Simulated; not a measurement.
# Searching the electronic states of Ta2Ni, part 2 of 2

How much does the result for Ta2Ni depend on the starting moments? The same cell is run from several starts. The cell (6 atoms) is Ta2Ni in its deposited structure (space group I4/mcm). Source: COD entry 1522296, which need not be the ambient phase.

DFT PBE, PAW, plane waves, scalar-relativistic. The steps go on from the part before.

## Step 6: Parallel moments scaled by 0.03, plain SCF

input.yaml

```yaml
crystal:
  lattice:
    - [-3.108, 3.108, 2.436]
    - [3.108, -3.108, 2.436]
    - [3.108, 3.108, -2.436]
  atoms:
    - { symbol: Ta, position: [0.158, 0.658, 0.816] }
    - { symbol: Ta, position: [0.658, 0.842, 0.5] }
    - { symbol: Ta, position: [0.842, 0.342, 0.184] }
    - { symbol: Ta, position: [0.342, 0.158, 0.5] }
    - { symbol: Ni, position: [0.75, 0.75, 0.0], spin: 0.06 }
    - { symbol: Ni, position: [0.25, 0.25, 0.0], spin: 0.06 }
magnetization:
  spin_polarized: true
hamiltonian:
  xc: pbe
  pseudopotentials: { kind: paw }
basis:
  ecutwfc: 420
kpoints:
  mp_grid: { grid: [6, 6, 5] }
scf:
  occupations: { method: fermi_dirac, width: 0.05 }
  lower_state_search: "off"
output:
  forces: true
  stress: true
```

Standard output, cut to the lines that bear on the results:

```text
[... 21 lines as in an earlier run ...]
Starting moments: Σ|m| = 0.12 μB on 2 of 6 sites
[... 2 lines as in an earlier run ...]
SCF iter   1: F=—  HF=-51412.396608 eV  |F-HF|=—  |Δ(HF+E_count)|=         —  Δρ=5.65e-2 (↑5.14e-2 ↓5.65e-2)  dr2=1.64e1  dr2_m=7.80e-3  M=0.025 μB ∫|m|=0.029 μB  β_m=0.30  ethr=3.10e-3  ⟨swp⟩=5.5  Hψ=18721  notcnv=0  defer=12
[...]
[... 1 line as in an earlier run ...]
[...]
spin-set hold released at iteration 9 (site moments contracting): the magnetisation degrees of freedom join the quasi-Newton model from the next iteration; the mixer history was flushed
[...]
SCF iter  17: F=-51409.954097 eV  HF=-51409.954097 eV  |F-HF|=1.60e-10  |Δ(HF+E_count)|=  3.27e-10  Δρ=2.77e-7 (↑2.77e-7 ↓1.97e-7)  dr2=1.84e-10  dr2_m=9.78e-12  M=-0.000 μB ∫|m|=0.000 μB  ethr=1.00e-12  ⟨swp⟩=1.4  Hψ=14231  notcnv=0
WARN: the starting moments were not kept: the SCF closed with an absolute magnetisation of 1.4e-5 μB, where they sum to 0.12 μB in size (2 sites). That is at most 0.1 of that sum. Measured as dr2_m measures the in/out step, that magnetisation stands 1.4e-11 eV from none, at or under the [...]
SCF converged after 17 iterations
Magnetization: -0.0000 μB (44.0000 up, 44.0000 down)
Absolute magnetization: 0.0000 μB (∫|ρ↑−ρ↓|, with the PAW one-centre terms)
Spin contamination: 0.0000 ħ² per cell (⟨S²⟩ above its minimum at these occupations)
Per-site moments (μB) at R_I (Å): [(-1.4102977751127485e-6, 1.0888305468761794), (-1.4540328192072583e-6, 1.0888305468761794), (-1.4102977751855533e-6, 1.0888305468761792), (-1.454032819183096e-6, 1.0888305468761794), (7.529042377757831e-7, 1.00485), (7.529042376596869e-7, 1.00485)]
Free energy (F): -51409.954097 eV
[...]
E sigma→0 (E₀):  -51409.929303 eV
Entropy (-TS):   -0.049586 eV (-8.264 meV/atom)
Fermi energy:    18.791290 eV
[... 28 lines left out: energy terms, forces, stress ...]
```

Run time: 32 s. Hardware: 2 threads of an Arm CPU, shared host; peak memory 0.64 GiB.

Nothing new: the 17 iterations lead to the state found in step 2 (non-magnetic).

## Step 7: Moments ++ scaled by 1.4, plain SCF

Changes to input.yaml since step 6:

```diff
@@ -10,4 +10,4 @@
     - { symbol: Ta, position: [0.342, 0.158, 0.5] }
-    - { symbol: Ni, position: [0.75, 0.75, 0.0], spin: 0.06 }
-    - { symbol: Ni, position: [0.25, 0.25, 0.0], spin: 0.06 }
+    - { symbol: Ni, position: [0.75, 0.75, 0.0], spin: 2.8 }
+    - { symbol: Ni, position: [0.25, 0.25, 0.0], spin: 2.8 }
 magnetization:
```

Standard output, cut to the lines that bear on the results:

```text
[... 12 lines as in an earlier run ...]
Bands: 57, of which v1, the nominal top of the filled ones, is band 44 counted from 1 (43 counted from 0)
[... 8 lines as in an earlier run ...]
Starting moments: Σ|m| = 5.6 μB on 2 of 6 sites
[... 2 lines as in an earlier run ...]
SCF iter   1: F=—  HF=-51409.583514 eV  |F-HF|=—  |Δ(HF+E_count)|=         —  Δρ=1.74e-1 (↑1.08e-1 ↓1.74e-1)  dr2=1.17e1  dr2_m=1.65e1  M=1.198 μB ∫|m|=1.379 μB  β_m=0.30  ethr=3.10e-3  ⟨swp⟩=5.6  Hψ=19786  notcnv=0  defer=58
[...]
[... 1 line as in an earlier run ...]
[...]
spin-set hold released at iteration 10 (site moments contracting): the magnetisation degrees of freedom join the quasi-Newton model from the next iteration; the mixer history was flushed
[...]
SCF iter  20: F=-51409.954097 eV  HF=-51409.954097 eV  |F-HF|=2.19e-9  |Δ(HF+E_count)|=   1.36e-9  Δρ=1.02e-6 (↑1.02e-6 ↓9.03e-7)  dr2=2.51e-9  dr2_m=7.72e-11  M=-0.000 μB ∫|m|=0.000 μB  ethr=1.00e-12  ⟨swp⟩=1.0  Hψ=17563  notcnv=0
WARN: the starting moments were not kept: the SCF closed with an absolute magnetisation of 2.4e-5 μB, where they sum to 5.6 μB in size (2 sites). That is at most 0.1 of that sum. Measured as dr2_m measures the in/out step, that magnetisation stands 5.6e-11 eV from none, at or under the [...]
SCF converged after 20 iterations
Magnetization: -0.0000 μB (44.0000 up, 44.0000 down)
Absolute magnetization: 0.0000 μB (∫|ρ↑−ρ↓|, with the PAW one-centre terms)
Spin contamination: 0.0000 ħ² per cell (⟨S²⟩ above its minimum at these occupations)
Per-site moments (μB) at R_I (Å): [(-4.64462392860307e-6, 1.0888305468761794), (-1.2030552877024293e-6, 1.0888305468761794), (-4.644623928676698e-6, 1.0888305468761792), (-1.2030552877858442e-6, 1.0888305468761794), (-7.413804430115596e-7, 1.00485), (-7.413804428336416e-7, 1.00485)]
Free energy (F): -51409.954097 eV
[...]
E sigma→0 (E₀):  -51409.929303 eV
Entropy (-TS):   -0.049586 eV (-8.264 meV/atom)
Fermi energy:    18.791288 eV
[... 28 lines left out: energy terms, forces, stress ...]
```

It took 37 s on 2 threads of an Arm CPU, shared host; peak memory 0.66 GiB.

The run ends in the same state as step 2 (non-magnetic); it took 20 iterations.

## Step 8: A moment on one site alone, plain SCF

Changes to input.yaml since step 7:

```diff
@@ -10,4 +10,4 @@
     - { symbol: Ta, position: [0.342, 0.158, 0.5] }
-    - { symbol: Ni, position: [0.75, 0.75, 0.0], spin: 2.8 }
-    - { symbol: Ni, position: [0.25, 0.25, 0.0], spin: 2.8 }
+    - { symbol: Ni, position: [0.75, 0.75, 0.0] }
+    - { symbol: Ni, position: [0.25, 0.25, 0.0], spin: 2.0 }
 magnetization:
```

Standard output, cut to the lines that bear on the results:

```text
[... 12 lines as in an earlier run ...]
Bands: 54, of which v1, the nominal top of the filled ones, is band 44 counted from 1 (43 counted from 0)
[... 8 lines as in an earlier run ...]
Starting moments: Σ|m| = 2 μB on 1 of 6 sites
[... 2 lines as in an earlier run ...]
SCF iter   1: F=—  HF=-51411.663277 eV  |F-HF|=—  |Δ(HF+E_count)|=         —  Δρ=1.09e-1 (↑6.26e-2 ↓1.09e-1)  dr2=1.51e1  dr2_m=4.57e0  M=0.389 μB ∫|m|=0.564 μB  β_m=0.30  ethr=3.10e-3  ⟨swp⟩=5.8  Hψ=19017  notcnv=0  defer=38
[...]
[... 1 line as in an earlier run ...]
[...]
[... 1 line as in an earlier run ...]
[...]
SCF iter  19: F=-51409.954097 eV  HF=-51409.954097 eV  |F-HF|=5.89e-10  |Δ(HF+E_count)|=  8.22e-10  Δρ=5.21e-7 (↑5.21e-7 ↓4.84e-7)  dr2=6.39e-10  dr2_m=4.14e-11  M=0.000 μB ∫|m|=0.000 μB  ethr=1.75e-11  ⟨swp⟩=2.0  Hψ=13682  notcnv=0
WARN: the starting moments were not kept: the SCF closed with an absolute magnetisation of 2.7e-5 μB, where they sum to 2 μB in size (1 site). That is at most 0.1 of that sum. Measured as dr2_m measures the in/out step, that magnetisation stands 3.9e-11 eV from none, at or under the [...]
SCF converged after 19 iterations
Magnetization: 0.0000 μB (44.0000 up, 44.0000 down)
Absolute magnetization: 0.0000 μB (∫|ρ↑−ρ↓|, with the PAW one-centre terms)
Spin contamination: 0.0000 ħ² per cell (⟨S²⟩ above its minimum at these occupations)
Per-site moments (μB) at R_I (Å): [(2.16144154219722e-6, 1.0888305468761794), (3.5021213869646835e-6, 1.0888305468761794), (2.1614415422993426e-6, 1.0888305468761792), (2.9451900855171967e-6, 1.0888305468761794), (-3.0603301841962196e-7, 1.00485), (-1.4288662817299334e-6, 1.00485)]
Free energy (F): -51409.954097 eV
[...]
E sigma→0 (E₀):  -51409.929303 eV
Entropy (-TS):   -0.049586 eV (-8.264 meV/atom)
Fermi energy:    18.791289 eV
[... 28 lines left out: energy terms, forces, stress ...]
```

It took 62 s on 2 threads of an Arm CPU, shared host; peak memory 0.64 GiB.

The run ends in the same state as step 2 (non-magnetic); it took 19 iterations.

## Step 9: Parallel moments, spin not held back in the first iterations, no switch to direct minimisation

Changes to input.yaml since step 8:

```diff
@@ -10,3 +10,3 @@
     - { symbol: Ta, position: [0.342, 0.158, 0.5] }
-    - { symbol: Ni, position: [0.75, 0.75, 0.0] }
+    - { symbol: Ni, position: [0.75, 0.75, 0.0], spin: 2.0 }
     - { symbol: Ni, position: [0.25, 0.25, 0.0], spin: 2.0 }
@@ -24,2 +24,4 @@
   lower_state_search: "off"
+  algorithm: density_mixing
+  mixing: { spin_hold: "off" }
 output:
```

Standard output, cut to the lines that bear on the results:

```text
[... 21 lines as in an earlier run ...]
Starting moments: Σ|m| = 4 μB on 2 of 6 sites
[... 2 lines as in an earlier run ...]
SCF iter   1: F=—  HF=-51410.958195 eV  |F-HF|=—  |Δ(HF+E_count)|=         —  Δρ=1.41e-1 (↑6.62e-2 ↓1.41e-1)  dr2=1.37e1  dr2_m=8.49e0  M=0.831 μB ∫|m|=0.971 μB  β_m=0.30  ethr=3.10e-3  ⟨swp⟩=5.7  Hψ=19494  notcnv=0  defer=67
[...]
[... 1 line as in an earlier run ...]
[...]
SCF iter  13: F=-51409.954097 eV  HF=-51409.954097 eV  |F-HF|=2.18e-11  |Δ(HF+E_count)|=   2.80e-9  Δρ=3.08e-7 (↑3.08e-7 ↓2.91e-7)  dr2=8.03e-11  dr2_m=4.70e-11  M=-0.000 μB ∫|m|=0.000 μB  ethr=1.18e-12  ⟨swp⟩=1.8  Hψ=16609  notcnv=0
WARN: the starting moments were not kept: the SCF closed with an absolute magnetisation of 2.9e-5 μB, where they sum to 4 μB in size (2 sites). That is at most 0.1 of that sum. Measured as dr2_m measures the in/out step, that magnetisation stands 4.8e-11 eV from none, at or under the [...]
SCF converged after 13 iterations
Magnetization: -0.0000 μB (44.0000 up, 44.0000 down)
Absolute magnetization: 0.0000 μB (∫|ρ↑−ρ↓|, with the PAW one-centre terms)
Spin contamination: 0.0000 ħ² per cell (⟨S²⟩ above its minimum at these occupations)
Per-site moments (μB) at R_I (Å): [(-2.7363120480238093e-6, 1.0888305468761794), (-3.2606799861134143e-6, 1.0888305468761794), (-2.73631204801538e-6, 1.0888305468761792), (-3.2606799860820936e-6, 1.0888305468761794), (6.292906339350611e-7, 1.00485), (6.292906340568829e-7, 1.00485)]
Free energy (F): -51409.954097 eV
[...]
E sigma→0 (E₀):  -51409.929303 eV
Entropy (-TS):   -0.049586 eV (-8.264 meV/atom)
Fermi energy:    18.791291 eV
[... 28 lines left out: energy terms, forces, stress ...]
```

It took 27 s on 2 threads of an Arm CPU, shared host; peak memory 0.66 GiB.

The run ends in the same state as step 2 (non-magnetic); it took 13 iterations.

## Step 10: The runs side by side

| step | iterations | state | moments of Ni5 Ni6 (μB) | total (μB) | gap (eV) | pressure (GPa) | above lowest (meV/atom) |
| --- | --- | --- | --- | --- | --- | --- | --- |
| 2 | 17 | 1 | 0.00 0.00 | 0.00 | none | 0.7 | 0.0 |
| 3 | 14 | 1 | 0.00 0.00 | 0.00 | none | 0.7 | 0.0 |
| 4 | 7 | 1 | 0.00 0.00 | 0.00 | none | 0.7 | 0.0 |
| 5 | 16 | 1 | 0.00 0.00 | 0.00 | none | 0.7 | 0.0 |
| 6 | 17 | 1 | 0.00 0.00 | 0.00 | none | 0.7 | 0.0 |
| 7 | 20 | 1 | 0.00 0.00 | 0.00 | none | 0.7 | 0.0 |
| 8 | 19 | 1 | 0.00 0.00 | 0.00 | none | 0.7 | 0.0 |
| 9 | 13 | 1 | 0.00 0.00 | 0.00 | none | 0.7 | 0.0 |

States are numbered from the lowest. Starts by step: 2 parallel moments, plain SCF; 3 opposed moments +-, plain SCF; 4 no spin polarisation; 5 spin on, no moments given (the program may seed its own), plain SCF; 6 parallel moments scaled by 0.03, plain SCF; 7 moments ++ scaled by 1.4, plain SCF; 8 a moment on one site alone, plain SCF; 9 parallel moments, spin not held back in the first iterations, no switch to direct minimisation.

The 8 runs of this session took 4.6 min in all, from 7.9 s to 62 s each.

Decimal logarithm of the largest residual (eV) by iteration, counted through all cycles of a run (7 of the 8 runs):

| iteration | step 2 | step 3 | step 4 | step 5 | step 6 | step 7 | step 9 |
| --- | --- | --- | --- | --- | --- | --- | --- |
| 1 | 1.1 | 1.1 | -1.4 | 1.3 | 1.2 | 1.2 | 1.1 |
| 2 | 0.8 | 0.8 | -2.1 | 1.2 | 0.6 | 0.9 | 0.6 |
| 3 | 0.9 | 0.8 | -3.1 | 0.0 | 0.6 | 0.7 | 0.8 |
| 4 | 0.8 | 0.9 | -4.3 | 0.7 | 0.0 | 0.4 | -0.2 |
| 5 | 0.6 | -0.9 | -6.0 | 0.4 | -1.6 | 0.3 | -0.4 |
| 6 | 0.4 | -2.3 | -6.7 | -0.1 | -1.3 | 0.1 | -1.6 |
| 8 | -1.7 | -1.9 | - | -1.0 | -3.6 | -0.2 | -2.8 |
| 10 | -3.2 | -5.7 | - | -2.3 | -3.9 | -0.6 | -5.9 |
| 11 | -4.3 | -5.1 | - | -1.5 | -3.4 | -0.7 | -7.4 |
| 13 | -5.8 | -7.9 | - | -5.3 | -5.8 | -3.4 | -10.1 |
| 15 | -7.4 | - | - | -7.3 | -7.6 | -4.2 | - |
| 17 | -9.1 | - | - | - | -9.7 | -5.9 | - |
| 18 | - | - | - | - | - | -6.0 | - |
| 20 | - | - | - | - | - | -8.6 | - |

## Step 11: Summary of results

What follows sums up all 2 parts.

| quantity | value |
| --- | --- |
| distinct states | 1 from 8 converged runs |
| lowest state from plain starts | non-magnetic |
| total moment | 0.00 μB per cell |
| gap on the k-mesh | none |
| pressure | 0.7 GPa |
| largest force | 0.153 eV/Å |

In words: The 8 converged runs end in 1 distinct state. Spin polarisation gains nothing here: every starting moment dies out. These are lowest states among those tried, not proven ground states. The mesh has less symmetry than the lattice, which lowers the symmetry of the run.
